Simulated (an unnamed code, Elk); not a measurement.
# Bands of YZn

```
Y Zn
1.0
     0.00000    2.96299    2.96299
     2.96299    0.00000    2.96299
     2.96299    2.96299    0.00000
Y Zn
1 1
Direct
  0.00000 0.00000 0.00000
  0.50000 0.50000 0.50000
```

Atoms are numbered in the order listed.

The conventional cell has a = 5.926 Å, b = 5.926 Å, c = 5.926 Å, α = 90.00°, β = 90.00°, γ = 90.00°. Y (atom 1) is surrounded by 6 Zn at 2.96 Å. Zn (atom 2) has 6 Y at 2.96 Å as nearest neighbours.

Structure from Materials Project entry mp-179 (possibly hypothetical), not relaxed further.

Spin polarisation is left out, and whether a magnetic state lies lower isn't shown here.

Computed with DFT, PBE, all-electron APW+lo, Dirac cores, scalar-relativistic bands with second-variational spin-orbit coupling in Elk 11.2.3 with local patches.

The runs use a Γ-centred 8×8×8 k mesh, Fermi–Dirac smearing of 0.0816 eV, R·Kmax = 8 on the mean sphere radius, lmax = 10, no spin polarisation; the unnamed code's LAPW agrees with Elk's plain run of this crystal in finding no gap (where the two part, Elk's levels and gaps are left out); second-variational spin–orbit splittings of p shells run somewhat low.

Points in fractions of the reciprocal vectors of this cell: Γ (0, 0, 0), X (0.5, 0, 0.5), U (0.625, 0.25, 0.625), K (0.375, 0.375, 0.75), L (0.5, 0.5, 0.5), W (0.5, 0.25, 0.75). The path joins them by straight lines in the order Γ–X–U–K–Γ–L–W–X; legs that retrace an earlier one aren't tabulated. Energies are in eV from the Fermi level.

(1) Is there a gap?

(2) List the levels between -14 and 8 eV at the symmetry points.

## Answers

(1) none: bands cross the Fermi level, a metal.

(2) 
Γ: -7.35 (×4), -7.01 (×4), -6.96 (×2), -6.47 (×2), 1.60 (×4), 1.66 (×2), 2.63 (×4), 4.78 (×2), 5.01 (×4), 7.48 (×2)
X: -7.34 (×2), -7.29 (×2), -7.02 (×2), -6.93 (×2), -6.87 (×2), -4.24 (×2), -0.84 (×2), 0.06 (×2), 2.34 (×2), 2.51 (×2), 3.44 (×2), 3.89 (×2), 3.95 (×2), 4.70 (×2), 7.63 (×2)
U: -7.31 (×2), -7.29 (×2), -6.97 (×2), -6.94 (×2), -6.89 (×2), -3.85 (×2), -0.92 (×2), -0.76 (×2), 1.03 (×2), 2.29 (×2), 3.52 (×2), 4.39 (×2), 5.12 (×2), 5.67 (×2)
K: -7.31 (×2), -7.29 (×2), -6.97 (×2), -6.94 (×2), -6.89 (×2), -3.85 (×2), -0.92 (×2), -0.76 (×2), 1.03 (×2), 2.29 (×2), 3.52 (×2), 4.39 (×2), 5.12 (×2), 5.67 (×2)
L: -7.27 (×2), -7.27 (×2), -6.94 (×2), -6.90 (×4), -3.53 (×2), -2.71 (×2), 0.11 (×2), 0.11 (×2), 3.38 (×2), 3.40 (×2), 4.07 (×2), 5.62 (×2)
W: -7.30 (×2), -7.29 (×2), -6.96 (×2), -6.95 (×2), -6.89 (×2), -3.76 (×2), -0.65 (×2), -0.61 (×2), -0.05 (×2), 3.65 (×2), 3.66 (×2), 3.92 (×2), 4.10 (×2), 5.71 (×2)

Wall times with 2 atoms in the input: unnamed code, 17 s, on one thread (processor not recorded). The unnamed code was a development build.
